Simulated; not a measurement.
# O interstitial in La2TeI2

Computed with a plane-wave PAW code (scalar-relativistic, PAW set soft_2): PBE, no spin polarisation, 420 eV cutoff, k-mesh 3×2×3 shifted by half a step.

The relaxed host crystal (no gap at this level of theory):

```yaml
crystal:
  lattice:
    - [2.28239, 1.31774, 11.76463]
    - [-2.28239, 1.31774, 11.76463]
    - [0.00000, -2.63547, 11.76463]
  atoms:
    - { symbol: I, position: [0.27382, 0.27382, 0.27382] }
    - { symbol: I, position: [0.72618, 0.72618, 0.72618] }
    - { symbol: La, position: [0.11686, 0.11686, 0.11686] }
    - { symbol: La, position: [0.88314, 0.88314, 0.88314] }
    - { symbol: Te, position: [0.50000, 0.50000, 0.50000] }
```

Supercell of 25 atoms, rows of the matrix [[1,-2,1],[0,-1,0],[3,-1,-2]] times the cell vectors; O interstitial at (0.000, 0.000, 0.000) in fractions of the cell above. Atoms are relaxed at the host's cell, from a start shaken by 0.05 Å near the defect.

Nearest atoms to the added O: relaxed La 1.86 Å, I 3.60 Å, I 3.61 Å, I 3.61 Å, I 3.65 Å, I 3.65 Å, I 3.70 Å.

The largest move of an atom from its ideal place is 1.8 Å, so the cell rearranged and didn't merely relax.

```tsv
charge	gap of the cell on the mesh (eV)
0	0.00
```

Formation energy of the neutral defect: -2.33 eV, taking atoms from and to the elements' standard states (no corrections for gases), so it belongs to those chemical potentials alone.

A negative value doesn't mean that the atoms enter by themselves: with the elements as reservoirs, compounds of them would form first.

Caveats: small supercell, so energies and levels can be off by tenths of an eV; one random start near the defect, so other minima are possible.

Wall time of the runs, where recorded: PBE single point (25 atoms), 18 s; PBE cell relaxation (5 atoms), 62 s; PBE relaxation (26 atoms), 14 min. They ran on 8 threads of Intel Xeon Platinum 8259CL (Skylake/Cascade Lake). Launch command: `dft run input.yaml --threads 8 --pin off --max-ram 14336MiB --backend cpu --events-out ev --progress --plain --runs-dir out`. The times give a sense of scale, and aren't a controlled comparison. The machines were shared, and the program was a development build.
